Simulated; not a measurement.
Crystal: LaAl2Ge2.

```
La Ge Al
1.0
     4.29700    0.00000    0.00000
    -2.14850    3.72131    0.00000
     0.00000    0.00000    7.01300
La Ge Al
1 2 2
Cartesian
  0.0000 0.0000 0.0000
  2.1485 1.2404 5.1060
  0.0000 2.4809 1.9070
  2.1485 1.2404 2.5338
  0.0000 2.4809 4.4792
```

```yaml
Program: an electronic-structure code
Task: single point
Functional: PBE
Potentials_or_basis: built-in PAW
Cutoff: "420 eV (not typed: the program's choice for these potentials)"
k_mesh: 7 × 7 × 4
Occupations: fermi-dirac, width 0.05 eV
Spin: no spin polarisation
```

On this cell: pressure 1.2 GPa; largest force 0.158 eV/Å; band gap on the k mesh none (metal or under the smearing width).

The same run follows on a disturbed copy (atoms moved at random, drawn with an rms of 0.05 Å):

```
CELL_PARAMETERS angstrom
4.29700 0.00000 0.00000
-2.14850 3.72131 0.00000
0.00000 0.00000 7.01300
ATOMIC_POSITIONS crystal
La 0.99896 0.00877 0.00339
Ge 0.66728 0.32532 0.72396
Ge 0.32089 0.66441 0.26663
Al 0.67019 0.32029 0.35912
Al 0.33932 0.66639 0.64087
```

Question: What does the disturbed cell give?

Answer: The energy (extrapolated to zero smearing) moves by +10.2 meV/atom; pressure 1.4 GPa; largest force 0.555 eV/Å; band gap on the k mesh none (metal or under the smearing width).

Forces in eV/Å, atoms in the order of the input:
```
La   0.079 -0.252 -0.294
Ge  -0.077  0.293  0.307
Ge   0.532 -0.083  0.133
Al  -0.485  0.209  0.027
Al  -0.050 -0.167 -0.173
```

Stress tensor (GPa, compression positive):
```
 0.95  0.48 -0.11
 0.48  1.97  0.29
-0.11  0.29  1.19
```

Of two timed runs behind this (PBE single point; inputs of 5 atoms), the shorter needed 2.8 s of wall time and the longer 21 s, on 2 threads of Arm Neoverse V1. Launch command: `dft run input.yaml --threads 2 --pin off --max-ram 5120MiB --backend cpu --events-out ev --progress --plain --runs-dir out`. The hosts were shared, so the times are rough. The program was a development build.
